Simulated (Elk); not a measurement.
**Density of states of NdO**

```yaml
crystal:
  lattice:
    - [0.00000, 2.52582, 2.52582]
    - [2.52582, 0.00000, 2.52582]
    - [2.52582, 2.52582, 0.00000]
  atoms:
    - { symbol: Nd, position: [0.00000, 0.00000, 0.00000] }
    - { symbol: O, position: [0.50000, 0.50000, 0.50000] }
```

Structure from Materials Project entry mp-754545 (possibly hypothetical), not relaxed further.

Where the f shell is localised, expect the real compound to differ from this run without U.

Runs of this kind can end on a higher state of the open shell or of the magnetic order, so this needn't be the ground state of the method.

Spin–orbit coupling is left out, though it moves levels of the heavy atoms by tenths of an eV or more.

Computed with Elk 11.2.3 with local patches, DFT, PBE, all-electron APW+lo, Dirac cores, scalar-relativistic bands.

Sampling and basis: a Γ-centred 11×11×11 k mesh, Fermi–Dirac smearing of 0.0544 eV, R·Kmax = 8 on the mean sphere radius, lmax = 10, spin-polarised from start moments Nd1 up, ending with a cell moment of 3.65 μB; no run of a second program bears this one out, and levels, gaps and moments can depend on Elk's basis and start.

(1) Which of the resolved shells contributes most within 0.3 eV of the Fermi level?

(2) Where is the centre of the filled Nd f states between -15 eV and the top of the filled states?

(3) Tabulate the density of states.

## Answers

(1) Nd f, with 86 % of all states there; Nd d follows with 4 %.

(2) -0.57 eV from the Fermi level.

(3) States per eV and cell, averaged over 0.6 eV, from -6.7 to 5.9 eV, with energies (bin centres) from the Fermi level; empty bins are left out. The partial columns, the largest 3 alone, are parts inside the muffin-tin spheres by angular momentum, or the part between the spheres (interstitial), summed over atoms of an element and both spins.
| E (eV) | spin-up | spin-down | Nd f | interstitial | O p |
| --- | --- | --- | --- | --- | --- |
| -6.5 | 0.06 | 0.01 | 0.00 | 0.02 | 0.03 |
| -5.9 | 0.73 | 0.48 | 0.01 | 0.40 | 0.65 |
| -5.3 | 1.57 | 1.63 | 0.04 | 0.88 | 1.91 |
| -4.8 | 1.80 | 1.69 | 0.09 | 0.84 | 2.20 |
| -4.2 | 1.02 | 1.34 | 0.06 | 0.53 | 1.53 |
| -3.6 | 0.01 | 0.05 | 0.00 | 0.01 | 0.04 |
| -1.9 | 0.06 | 0.00 | 0.01 | 0.03 | 0.00 |
| -1.3 | 0.28 | 0.01 | 0.08 | 0.11 | 0.00 |
| -0.7 | 2.83 | 0.10 | 2.42 | 0.31 | 0.01 |
| -0.1 | 4.52 | 0.23 | 4.14 | 0.36 | 0.05 |
| 0.5 | 3.93 | 0.48 | 3.85 | 0.30 | 0.07 |
| 1.0 | 1.26 | 0.78 | 1.34 | 0.34 | 0.07 |
| 1.6 | 0.87 | 2.26 | 2.19 | 0.43 | 0.14 |
| 2.2 | 0.48 | 5.82 | 5.33 | 0.48 | 0.10 |
| 2.8 | 0.80 | 3.92 | 3.33 | 0.55 | 0.25 |
| 3.3 | 0.90 | 0.74 | 0.40 | 0.49 | 0.14 |
| 3.9 | 0.65 | 1.03 | 0.21 | 0.54 | 0.13 |
| 4.5 | 1.11 | 0.85 | 0.11 | 0.58 | 0.12 |
| 5.1 | 0.90 | 0.93 | 0.06 | 0.51 | 0.11 |
| 5.7 | 0.70 | 1.06 | 0.05 | 0.48 | 0.11 |

The Elk run behind this (2 atoms in its input) took 4.9 min of wall time on one thread (processor not recorded). Launch command: `OMP_NUM_THREADS=1 elk`.
